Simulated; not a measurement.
## Elastic constants of TiRu (Pm-3m), step by step

```yaml
crystal:
  lattice:
    - [3.02132, 0.00000, 0.00000]
    - [0.00000, 3.02132, 0.00000]
    - [0.00000, 0.00000, 3.02132]
  atoms:
    - { symbol: Ti, position: [0.50000, 0.50000, 0.50000] }
    - { symbol: Ru, position: [0.00000, 0.00000, 0.00000] }
```

Conventional cell: a = 3.021 Å, b = 3.021 Å, c = 3.021 Å, α = 90.00°, β = 90.00°, γ = 90.00°. Ti (atom 1) has 8 Ru at 2.62 Å as nearest neighbours. Ru (atom 2) has 8 Ti at 2.62 Å as nearest neighbours.

Level of theory, where no other is named: LDA, all-electron LAPW, scalar-relativistic. k mesh 14×14×14, strains of ±0.003, Fermi-Dirac smearing of 0.080 eV, basis error target 1 meV/atom. The cell was relaxed by PAW under this functional, which moved its volume by -4 % from the database entry's.

The cell is cubic and carries a residual pressure of 0.05 GPa at this level. Each strain component that symmetry leaves independent is applied at ±0.003 and ±0.006, the ions relax wherever a strain frees them, and the stress (tension positive, GPa) is read. Shears are engineering strains, γ = 2ε.

```tsv
strain	size	σxx	σyy	σzz	σyz	σxz	σxy
xx	-0.006	-2.9327	-0.8884	-0.8884	0.0000	0.0000	0.0000
xx	-0.003	-1.4763	-0.4646	-0.4646	0.0000	0.0000	0.0000
xx	+0.003	1.3542	0.3631	0.3631	0.0000	0.0000	0.0000
xx	+0.006	2.7290	0.7674	0.7674	0.0000	0.0000	0.0000
yz	-0.006	-0.0570	-0.0513	-0.0513	-0.5611	0.0000	0.0000
yz	-0.003	-0.0499	-0.0484	-0.0484	-0.2806	0.0000	0.0000
yz	+0.003	-0.0499	-0.0484	-0.0484	0.2806	0.0000	0.0000
yz	+0.006	-0.0570	-0.0513	-0.0513	0.5611	0.0000	0.0000
```

The slope is [8(σ(+δ) − σ(−δ)) − (σ(+2δ) − σ(−2δ))]/(12δ), and the program imposes the crystal's symmetry on the matrix.

(1) What are the independent elastic constants?

(2) Do they meet the Born conditions?

(3) What moduli does a random aggregate of grains have?

(4) With the density of 8.967 g/cm³, how fast does sound travel, and what Debye temperature follows?

(5) How far do the constants move if PAW replaces LAPW in the same cell?

(6) What happens at 20 GPa (cell relaxed there)?

Results:

(1) C11 = 471.7, C12 = 138.0, C44 = 93.5 GPa.

(2) C11 − C12 = 333.8, C11 + 2C12 = 747.7 and C44 = 93.5 GPa must all be positive, so the crystal is elastically stable; that says nothing yet of its phonons.

(3) B = (C11 + 2C12)/3 = 249.2 GPa. G_V = (C11 − C12 + 3C44)/5 = 122.9 and G_R = 5(C11 − C12)C44/(4C44 + 3(C11 − C12)) = 113.5, so G_H = 118.2 GPa. Then E = 9BG/(3B + G) = 306.1 GPa, ν = (3B − 2G)/(6B + 2G) = 0.295 and B/G = 2.11, on the ductile side of Pugh's 1.75 (a rule of thumb).

(4) 

| direction | slow (m/s) | middle (m/s) | fast (m/s) |
| --- | --- | --- | --- |
| [100] | 3229 | 3229 | 7253 |
| [110] | 3229 | 4314 | 6665 |
| [111] | 3985 | 3985 | 6457 |

The mean of v⁻³ over directions and branches gives v_m = 4023 m/s and θ_D = (ħ/k_B) v_m (6π²n)^(1/3) = 499 K, n being atoms per volume. Young's modulus spans 249 to 409 GPa over directions, and the universal anisotropy index is 0.41.

(5) 

```
constant  LAPW (GPa)  PAW (GPa)  difference
     C11       471.7      471.1        -0.6
     C12       138.0      137.6        -0.4
     C44        93.5       93.2        -0.3
```

(6) The volume falls to 0.9329 of its value, and C11 = 578.5, C12 = 204.8, C44 = 114.3 GPa (slopes of the stress), in this structure whether or not another phase takes over.

Known limits: responses of metals move with mesh and smearing; the frozen-core PAW files of the compared runs were fitted under PBE, their cores solved anew for this functional.

Timing: 3 timed runs behind this (LDA elastic-constant; inputs of 2 atoms) took 73 s to 15 min of wall time each, on one thread of Arm Neoverse V2. Launch command: `dft run input.yaml --threads 1 --pin off --max-ram 2560MiB --backend cpu --events-out ev --progress --plain --runs-dir out`. The hosts were shared with other jobs. The program was a development build.
